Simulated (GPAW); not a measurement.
# GaAs (P6_3mc) in GPAW: settings compared, part 2 of 2

GPAW 26.7.0.

### 3 Single point, PBE

The input, run.py:

```python
from ase.dft.bandgap import bandgap
from ase.io import read, write
from ase.units import GPa
from gpaw import GPAW, PW

atoms = read('GaAs.xyz')

calc = GPAW(mode=PW(600),
            xc='PBE',
            kpts={'size': (8, 8, 4), 'gamma': True},
            occupations={'name': 'methfessel-paxton', 'order': 0, 'width': 0.028000000000000004},
            nbands=18,
            convergence={'density': 1e-05, 'energy': 1e-05},
            maxiter=150,
            txt='gpaw.txt')
atoms.calc = calc
energy = atoms.get_potential_energy()
forces = atoms.get_forces()
stress = atoms.get_stress()
calc.write('gs.gpw')
write('result.traj', atoms)
print(f'Energy: {energy:.6f} eV')
print('Forces (eV/A):')
print(forces.round(4))
print('Stress (GPa):', (stress / GPa).round(3))
print('Fermi level:', round(calc.get_fermi_level(), 4), 'eV')
print(f'Gap: {bandgap(calc)[0]:.4f} eV, direct: {bandgap(calc, direct=True)[0]:.4f} eV')
```

The input, GaAs.xyz:

```xyz
4
Lattice="3.9935904432 0.0000000000 0.0000000000 -1.9967952216 3.4585507761 0.0000000000 0.0000000000 0.0000000000 6.5861091900" Properties=species:S:1:pos:R:3 pbc="T T T"
As     1.9967952218      1.1528502586      5.7563641512
As    -0.0000000002      2.3057005175      2.4633095562
Ga     1.9967952218      1.1528502586      3.2929498759
Ga    -0.0000000002      2.3057005175      6.5860044709
```

Potentials or basis: GPAW PAW data sets (gpaw-data 1.2.1), pw.

The run is started by

```bash
$ OMP_NUM_THREADS=1 python run.py
```

gpaw.txt:

```text
__  _  _
 | _ |_)|_||  |
 |__||  | ||/\| - 26.7.0

Input parameters:
  mode=PW(ecut=600.0),
  convergence={'density': 1e-05, 'energy': 1e-05},
  kpts=MonkhorstPack(size=(8, 8, 4), gamma=True),
  maxiter=150,
  nbands=18,
  occupations=Occupations(name='methfessel-paxton', order=0, width=0.028000000000000004),
  xc=XC(name='PBE')

Diagonalizing LCAO Hamiltonian
Converting LCAO to pw mode

        Ga
            As

            Ga
        As

Atoms  # Å, Bohr magnetons
|   | symbol |         x |        y |        z |    initial magnetic moments |
|---|--------|-----------|----------|----------|-----------------------------|
| 0 |     As |  1.996795 | 1.152850 | 5.756364 | ( 0.0000,  0.0000,  0.0000) |
| 1 |     As | -0.000000 | 2.305701 | 2.463310 | ( 0.0000,  0.0000,  0.0000) |
| 2 |     Ga |  1.996795 | 1.152850 | 3.292950 | ( 0.0000,  0.0000,  0.0000) |
| 3 |     Ga | -0.000000 | 2.305701 | 6.586004 | ( 0.0000,  0.0000,  0.0000) |

Unit cell  # Å
| periodic |         x |        y |        z |  lengths |     angles |
|----------|-----------|----------|----------|----------|------------|
|      yes |  3.993590 | 0.000000 | 0.000000 | 3.993590 |  90.000000 |
|      yes | -1.996795 | 3.458551 | 0.000000 | 3.993590 |  90.000000 |
|      yes |  0.000000 | 0.000000 | 6.586109 | 6.586109 | 120.000000 |

Number of symmetries: 6
Symmetry operations  # r_c * U_cc + t_c -> r_c
|   | kind |            matrix            |
|---|------|------------------------------|
| 0 |  σ   |  1, 1, 0,  0,-1, 0,  0, 0, 1 |
| 1 |  E   |  1, 0, 0,  0, 1, 0,  0, 0, 1 |
| 2 |  C3  |  0, 1, 0, -1,-1, 0,  0, 0, 1 |
| 3 |  σ   |  0,-1, 0, -1, 0, 0,  0, 0, 1 |
| 4 |  σ   | -1, 0, 0,  1, 1, 0,  0, 0, 1 |
| 5 |  C3  | -1,-1, 0,  1, 0, 0,  0, 0, 1 |

BZ-sampling:
  Number of BZ points: 256
  Number of IBZ points: 35

  Monkhorst-Pack size: [8, 8, 4]
  Monkhorst-Pack shift: [0.0625, 0.0625, 0.125]

K-points  # in reciprocal-cell coordinates
|     |                                coordinates |     weight |
|-----|--------------------------------------------|------------|
|   0 | (  0.00000000,   0.00000000,   0.00000000) | 0.00390625 |
|   1 | (  0.00000000,   0.00000000,   0.25000000) | 0.00781250 |
|   2 | (  0.00000000,   0.00000000,   0.50000000) | 0.00390625 |
|   3 | (  0.12500000,   0.00000000,  -0.25000000) | 0.02343750 |
|   4 | (  0.12500000,   0.00000000,   0.00000000) | 0.02343750 |
|   5 | (  0.12500000,   0.00000000,   0.25000000) | 0.02343750 |
|   6 | (  0.12500000,   0.00000000,   0.50000000) | 0.02343750 |
|   7 | (  0.25000000,  -0.12500000,   0.00000000) | 0.02343750 |
|   8 | (  0.25000000,  -0.12500000,   0.25000000) | 0.04687500 |
|   9 | (  0.25000000,  -0.12500000,   0.50000000) | 0.02343750 |
| ... |                                            |            |
|  34 | (  0.50000000,   0.50000000,   0.50000000) | 0.01171875 |

Plane wave coefficients: 3062
Cutoff: 600.0 eV

Spin-components: 1 (collinear spins)
Bands:           18
Projectors:      20
Spin-degeneracy: 2
Datatype:        complex128

Parallelization:
  kpt:    1
  domain: 1
  band:   1

Density:
  Valence electrons: 16.0
  Components: 1
  Grid points: [24 24 40]
  Charge: 0.0  # |e|

Potential:
  Grid points: [24 24 40]

species:
  As:
    name:    Arsenic
    Z:       33.0
    valence: 5
    core:    28
    charge:  0.0  # [|e|]
    compensation charges:
      type: gauss
      rc: 0.33  # [Å]
      lmax: 2
    cutoffs:
      filter: 1.87  # [Å]
      core: 2.96  # [Å]
    projectors
    | kind |    occ | energy [eV] | rcut [Å] |
    |------|--------|-------------|----------|
    |   4s |  2.000 |     -14.487 |    1.058 |
    |   4p |  3.000 |      -5.196 |    1.058 |
    |    s |        |      12.725 |    1.058 |
    |    p |        |      22.016 |    1.058 |
    |    d |        |       0.000 |    1.058 |

    Using partial waves for As as LCAO basis

  Ga:
    name:    Gallium
    Z:       31.0
    valence: 3
    core:    28
    charge:  0.0  # [|e|]
    compensation charges:
      type: gauss
      rc: 0.37  # [Å]
      lmax: 2
    cutoffs:
      filter: 2.06  # [Å]
      core: 4.17  # [Å]
    projectors
    | kind |    occ | energy [eV] | rcut [Å] |
    |------|--------|-------------|----------|
    |   4s |  2.000 |      -8.945 |    1.164 |
    |   4p |  1.000 |      -2.580 |    1.164 |
    |    s |        |      18.266 |    1.164 |
    |    p |        |      24.631 |    1.164 |
    |    d |        |       0.000 |    1.164 |

    Using partial waves for Ga as LCAO basis

Reference energy: -228775.290258  # eV

eigensolver:
  PPCG
  Converge bands: occupied
  niter=2

density mixing:
  MSR1-Mixer
  Pratt-step length: 0.05
  Maximum mixing coefficient: 0.75
  Old densities: 10
  SVD Regularization: 0.005
  Good broyden scale: 1.0
  Trust region scale: 1.0
  Backstep threshold: 4.0
  History deletion threshold: 6.0
  Fourier metric: weight=20.0, sigma=0.015

occupation numbers:
  Methfessel-Paxton:
    width: 0.0280  # eV
    order: 0

poisson solver:
  ecut: 4800.0  # eV

xc functional:
  name: PBE with 2 nearest neighbor stencil

convergence criteria:
[... 6 lines left out ...]
|iter     | |      energy | eigst |  dens |
|---------|-|-------------|-------|-------|
|iter:   1| |  -16.613126 | -0.65 |       |
|iter:   2| |  -16.578461 | -2.96 | -0.89 |
|iter:   3| |  -16.429205 | -2.12 | -0.93 |
|iter:   4| |  -16.432711 | -3.76 | -1.52 |
|iter:   5| |  -16.433274 | -4.62 | -2.04 |
|iter:   6| |  -16.433322 | -5.89 | -2.78 |
|iter:   7| |  -16.433324c| -7.20 | -3.52 |
|iter:   8| |  -16.433324c| -7.86c| -4.03 |
|iter:   9| |  -16.433324c| -7.62c| -4.33 |
|iter:  10| |  -16.433324c| -8.53c| -5.32c|

Converged in 10 steps
Energy contributions relative to reference atoms: (reference = -228775.290258)

Energy contributions:
  Kinetic:          51.879922
  Coulomb:         -45.911209
  Zero:              0.039122
  External:          0.000000
  Xc:              -22.441158
  Entropy:          -0.000000
  Spinorbit:         0.000000
  ----------------------------
  Free energy:     -16.433324
  Extrapolated:    -16.433324

dipole moment: (-0.000035, -0.000058, 20.707501)  # |e|*Ang

Fermi level: 5.063
Eigenvalues  # (at kpt = [0.000, 0.000, 0.000])
| band index |      eig [eV] | occ [0-2] |
|------------|---------------|-----------|
|          0 |        -7.807 |     2.000 |
|          1 |        -6.204 |     2.000 |
|          2 |        -1.728 |     2.000 |
|          3 |         3.706 |     2.000 |
|          4 |         3.706 |     2.000 |
|          5 |         4.766 |     2.000 |
[... 8 lines left out ...]
|         14 |        10.376 |     0.000 |
|         15 |        12.281 |     0.000 |
|        ... |               |           |
|         17 |        12.986 |     0.000 |

Gap: 0.536 eV
Transition (v -> c):
  (s=0, k=0, n=7, [0.00, 0.00, 0.00]) -> (s=0, k=0, n=8, [0.00, 0.00, 0.00])
No difference between direct/indirect transitions

Forces  # eV/Ang
|        x |        y |        z |
|----------|----------|----------|
| -0.00000 |  0.00000 | -0.02075 |  # As   0
|  0.00000 |  0.00000 | -0.02086 |  # As   1
| -0.00000 | -0.00000 |  0.02079 |  # Ga   2
|  0.00000 | -0.00000 |  0.02080 |  # Ga   3

Stress tensor  # eV/Ang^3
|         x |         y |         z |
|-----------|-----------|-----------|
| -0.023767 |  0.000000 |  0.000000 |
|  0.000000 | -0.023767 |  0.000000 |
|  0.000000 |  0.000000 | -0.022768 |

# Writing to gs.gpw (mode='')
```

stdout:

```text
Energy: -16.433324 eV
Forces (eV/A):
[[-0.      0.     -0.0208]
 [ 0.      0.     -0.0209]
 [-0.     -0.      0.0208]
 [ 0.     -0.      0.0208]]
Stress (GPa): [-3.808 -3.808 -3.648  0.     0.     0.   ]
Fermi level: 5.0632 eV
Gap: 0.5360 eV, direct: 0.5360 eV
```

Results:

```yaml
Free_energy: -16.4333 eV
Pressure: 3.8 GPa
Largest_force: 0.021 eV/Å
Band_gap_on_the_k_mesh: 0.54 eV, direct
```

Forces on the atoms (eV/Å):
```
As   0.000  0.000 -0.021
As   0.000  0.000 -0.021
Ga   0.000  0.000  0.021
Ga   0.000  0.000  0.021
```

Levels at points of the mesh, in eV from the valence-band top:
| k point | band 6 | band 7 | band 8 | band 9 | band 10 | band 11 |
| --- | --- | --- | --- | --- | --- | --- |
| (0.00, 0.00, 0.00) | -0.18 | 0.00 | 0.00 | 0.54 | 0.75 | 3.52 |
| (0.00, 0.00, 0.50) | -0.71 | -0.71 | -0.71 | 1.48 | 1.48 | 4.33 |
| (0.50, 0.50, 0.00) | -2.71 | -2.42 | -1.22 | 1.34 | 2.33 | 3.81 |
| (0.50, 0.50, 0.50) | -2.20 | -2.09 | -2.09 | 1.31 | 1.31 | 2.94 |

### 4 Relaxation of cell and atoms, PBE+D3(BJ)

The input, run.py:

```python
from ase.calculators.mixing import SumCalculator
from ase.filters import FrechetCellFilter
from ase.io import read, write
from ase.optimize import LBFGS
from dftd3.ase import DFTD3
from gpaw import GPAW, PW

atoms = read('POSCAR')

calc = GPAW(mode=PW(600),
            xc='PBE',
            kpts={'size': (8, 8, 4), 'gamma': True},
            occupations={'name': 'fermi-dirac', 'width': 0.05},
            nbands=18,
            convergence={'density': 1e-05, 'forces': 0.0001},
            maxiter=150,
            txt='gpaw.txt')
atoms.calc = SumCalculator([calc, DFTD3(method='pbe', damping='d3bj')])
opt = LBFGS(FrechetCellFilter(atoms), trajectory='relax.traj', logfile='-')
done = opt.run(fmax=0.01, steps=100)
calc.write('gs.gpw')
write('result.traj', atoms)
print('Converged:', done)
print('Cell:', atoms.cell.cellpar().round(4))
print('Volume:', round(atoms.get_volume(), 4))
print(atoms.get_scaled_positions().round(5))
```

The input, POSCAR:

```
GaAs
1.0
    3.9935904432      0.0000000000      0.0000000000
   -1.9967952216      3.4585507761      0.0000000000
    0.0000000000      0.0000000000      6.5861091900
As Ga
2 2
Direct
    0.6666666667      0.3333333333      0.8740159000
    0.3333333333      0.6666666667      0.3740159000
    0.6666666667      0.3333333333      0.4999841000
    0.3333333333      0.6666666667      0.9999841000
```

The run is started by

```bash
$ OMP_NUM_THREADS=1 python run.py
```

It converged, with:

- Free energy: -17.7264 eV
- Relaxed volume: 23.17 Å³/atom
- Relaxed cell: a = 4.018 Å, b = 4.018 Å, c = 6.626 Å, α = 90.00°, β = 90.00°, γ = 120.00°
- Space group after relaxing (to 0.05 Å): P6_3mc (No. 186)
- Energy gained by relaxing: 1.7 meV/atom
- Ionic steps: 5
- Pressure after relaxing: 0.0 GPa
- Largest force after relaxing: 0.004 eV/Å
- Band gap on the k mesh: 0.39 eV, direct
- Dispersion energy per atom: -0.315 eV

Forces on the atoms (eV/Å):
```
As   0.000  0.000  0.004
As   0.000  0.000  0.004
Ga   0.000  0.000 -0.004
Ga   0.000  0.000 -0.004
```

Step by step:
```tsv
step	energy change (eV)	largest force (eV/Å)	pressure (GPa)	volume (Å³)
1	0.0000	0.0245	1.33	90.97
2	-0.0015	0.0163	1.17	91.15
3	-0.0068	0.0301	0.07	92.56
4	-0.0069	0.0225	0.02	92.62
5	-0.0069	0.0036	-0.01	92.67
```

Final structure:
```
As Ga
1.0
     4.01849    0.00000    0.00000
    -2.00924    3.48011    0.00000
     0.00000    0.00000    6.62638
As Ga
2 2
Direct
  0.66667 0.33333 0.87385
  0.33333 0.66667 0.37385
  0.66667 0.33333 0.50015
  0.33333 0.66667 0.00015
```

Levels at points of the mesh, in eV from the valence-band top:
| k point | band 5 | band 6 | band 7 | band 8 | band 9 | band 10 | band 11 | band 12 |
| --- | --- | --- | --- | --- | --- | --- | --- | --- |
| (0.00, 0.00, 0.00) | -1.22 | -0.19 | 0.00 | 0.00 | 0.39 | 0.70 | 3.52 | 3.52 |
| (0.00, 0.00, 0.50) | -0.69 | -0.69 | -0.69 | -0.69 | 1.42 | 1.42 | 4.32 | 4.32 |
| (0.50, 0.50, 0.00) | -4.01 | -2.64 | -2.36 | -1.19 | 1.36 | 2.27 | 3.80 | 4.57 |
| (0.50, 0.50, 0.50) | -2.16 | -2.16 | -2.04 | -2.04 | 1.29 | 1.29 | 2.96 | 2.96 |

Caveat: the real-space grid changes only in steps as the cell moves. Expect the measured gap to be larger: semilocal functionals such as PBE lack the derivative discontinuity.

### 5 The runs side by side

```tsv
task	level	cell	smearing	optimizer	fmax	max steps	convergence	gap on the mesh (eV)	pressure (GPa)	largest force (eV/Å)
single point	PBE	as given	gaussian 0.027 eV	-	-	-	-	0.54	3.8	0.02
single point	PBE	as given	gaussian 0.028 eV	-	-	-	-	0.54	3.8	0.02
relaxation of cell and atoms	PBE+D3(BJ)	relaxed	fermi-dirac 0.05 eV	LBFGS	0.01 eV/Å	100	density=1e-05 forces=0.0001	0.39	0.0	-
```

Alike in all rows: potentials or basis GPAW PAW data sets (gpaw-data 1.2.1), pw; no spin polarisation; k mesh 8 × 8 × 4; cutoff (eV) 600.

Caveats: the real-space grid changes only in steps as the cell moves (some runs).

Absolute energies hang on the potentials; compare differences alone.
